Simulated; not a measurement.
This script makes an equation of state with a fit of BeTe, space group P6_3mc with the program through its Python package.

The script, `bete_eos.py`:
```python
'''Energy against volume for BeTe, with a fit.'''

import dft as az
import numpy as np

vectors0 = np.array([
    [3.99663755, 0.0, 0.0],
    [-1.99831878, 3.46118965, 0.0],
    [0.0, 0.0, 6.586771],
])
sites = [
    ('Be', (2 / 3, 1 / 3, 0.500433)),
    ('Be', (1 / 3, 2 / 3, 0.000433)),
    ('Te', (2 / 3, 1 / 3, 0.874568)),
    ('Te', (1 / 3, 2 / 3, 0.374568)),
]


def build(cell):
    crystal = az.Crystal(lattice=az.Lattice.of(cell))
    for symbol, position in sites:
        crystal = crystal.atom(symbol, position)
    return crystal


def main() -> None:
    # scale the volume, keep shape and fractions
    volumes, energies = [], []
    for scale in np.linspace(0.95, 1.07, 5):
        cell = vectors0 * scale ** (1 / 3)
        setup = build(cell).calculation()
        setup = setup.functional('pbesol')
        setup = setup.pseudopotentials('paw')
        setup = setup.basis(34 * az.Ry)
        setup = setup.occupations(az.OccupationsMethod.COLD, width=20 * az.meV)
        setup = setup.scf(max_iterations=80)
        setup = setup.kpoints(6, 6, 4)
        report = setup.run().report
        volumes.append(abs(np.linalg.det(cell)) / len(sites))
        energies.append(report['free_energy_ev'] / len(sites))
        print(f'V = {volumes[-1]:8.4f} A^3/atom  F = {energies[-1]:.5f} eV/atom')

    # third-order Birch-Murnaghan: a cubic in V^(-2/3)
    x = np.array(volumes) ** (-2 / 3)
    poly = np.polynomial.Polynomial.fit(x, energies, 3).convert()
    roots = poly.deriv().roots()
    x0 = min((r.real for r in roots if abs(r.imag) < 1e-9 and poly.deriv(2)(r.real) > 0), key=lambda r: abs(r - x.mean()))
    v0 = x0 ** -1.5
    b0 = 4 / 9 * poly.deriv(2)(x0) * v0 ** (-7 / 3) * 160.21766
    b1 = 4 + 2 / 3 * x0 * poly.deriv(3)(x0) / poly.deriv(2)(x0)
    print(f'V0 = {v0:.4f} A^3/atom, B0 = {b0:.1f} GPa, dB/dP = {b1:.2f}')


if __name__ == '__main__':
    main()
```

From its runs, with one value withheld:

| V (Å³/atom) | F less the lowest row shown (meV/atom) |
| --- | --- |
| 21.640 | ? |
| 22.323 | 0.00 |
| 23.007 | 7.07 |
| 23.690 | 20.50 |
| 24.373 | 39.40 |

What is the missing energy at 21.640 Å³ an atom?

A third-order Birch-Murnaghan fit, E = E0 + (9 V0 B0 / 16) [(t - 1)³ B' + (t - 1)² (6 - 4t)] with t = (V0/V)^(2/3), through the 4 rows shown gives V0 = 22.008 Å³, B0 = 60.1 GPa, B' = 3.99 and E0 = -0.83 meV. At V = 21.640 Å³, t = 1.01131, and the fit extrapolates to 0.36 meV. The run gave 0.37 meV, a miss of 0.01 meV.

Notes:
- Shape and fractional positions are held along the curve, so the bulk modulus is an upper value where they are free to relax, by a factor of two or more in layered or hydrogen-bonded cells.
- The structure comes from a database of computed cells and needn't be a stable or known phase.
- The whole script took 18 s on 1 thread of Arm Neoverse V1 (shared host), peak memory 0.39 GiB.
